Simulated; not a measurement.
NaCoO2 (R-3m): zone-centre phonons and dielectric response

Measured values to be reproduced:
- Raman mode: 486.5 cm⁻¹ (Eg, in-plane O vibration; 300 K; Raman, 514.5 nm excitation; powder; “Raman Spectroscopy Study of alpha-, beta-, gamma-NaxCoO2 and gamma-(Ca,Sr)xCoO2”, 2006, arxiv:cond-mat/0602489)
- Raman mode: 586.4 cm⁻¹ (A1g, out-of-plane O vibration; 300 K; Raman, 514.5 nm excitation; powder; “Raman Spectroscopy Study of alpha-, beta-, gamma-NaxCoO2 and gamma-(Ca,Sr)xCoO2”, 2006, arxiv:cond-mat/0602489)

Perturbation theory with PBEsol on the PBEsol cell, ground state and force constants on an 8×8×8 mesh. The values are computed, spin-unpolarised.

The symmetry is R-3m (No. 166, trigonal); a = 2.890 Å, c = 15.366 Å in the conventional setting, 9.26 Å³ an atom. Around Na lie 6 O at 2.31 Å; around Co lie 6 O at 1.93 Å; around O lie 3 Co at 1.93 Å and 3 Na at 2.31 Å.

```xyz
4
Lattice="1.4450 0.8342 5.1219 -1.4450 0.8342 5.1219 0.0000 -1.6685 5.1219" Properties=species:S:1:pos:R:3 pbc="T T T"
Na    0.0000    0.0000    0.0000
Co    0.0000    0.0000    7.6828
O     0.0000    0.0000    3.5210
O     0.0000    0.0000   11.8446
```

Optical modes without the longitudinal term:

| ω (cm⁻¹) | degeneracy | IR intensity, summed over the level ((D/Å)²/amu) |
| --- | --- | --- |
| 196 | 2 | 0.98 |
| 299 | 1 | 2.72 |
| 468 | 2 | 0.00 |
| 536 | 2 | 24.01 |
| 548 | 1 | 3.56 |
| 576 | 1 | 0.00 |

All optical modes at Γ are real, from 196 to 576 cm⁻¹ without the longitudinal term; this says nothing of other wave vectors. With the long-range field the highest mode reaches 598 cm⁻¹. Of the real levels 4 are infrared active, the strongest at 536 cm⁻¹.

The clamped-ion dielectric constant comes out as 10.02 along x and y, 4.14 along z. With the ions relaxed, ε⁰ is 13.2 along x and y, 6.6 along z. Born charges, averaged over directions: Na +1.14, Co +1.97, O -1.55 e.

For comparison, on the r2SCAN cell the mean ε∞ is 5.53 with r2SCAN (ground state on 8×8×8; least gap 1.77 eV), 7.43 with PBE.

Calculation and measurement side by side:
- Raman mode at 486 cm⁻¹ (Eg, in-plane O vibration): the nearest PBEsol mode at Γ lies at 468 cm⁻¹ (-3.9 %).
- Raman mode at 586 cm⁻¹ (A1g, out-of-plane O vibration): the nearest PBEsol mode at Γ lies at 576 cm⁻¹ (-1.8 %).
Reports marked as nanostructured, strained, doped, implanted or mixed samples, and transport gaps, were set aside. Modes are paired by degeneracy and infrared activity, where the label gives them, and frequency; they are harmonic.

Cost: 8 timed runs behind this needed 4.5 s to 3.4 min of wall time each (median 24 s), on 2 threads of Arm Neoverse V1. Among them: PBE band structure (4 atoms), 4.5 s; r2SCAN single point (4 atoms), 8.4 s; PBE relaxation (4 atoms), 18 s; PBEsol relaxation (4 atoms), 20 s; r2SCAN relaxation (4 atoms), 28 s; PBEsol phonon run, 2.3 min. Launch command: `dft run input.yaml --threads 2 --pin off --max-ram 2211MiB --backend cpu --events-out ev --progress --plain --runs-dir out`. This isn't a like-for-like benchmark. The hosts were shared with other jobs. The program was a development build.
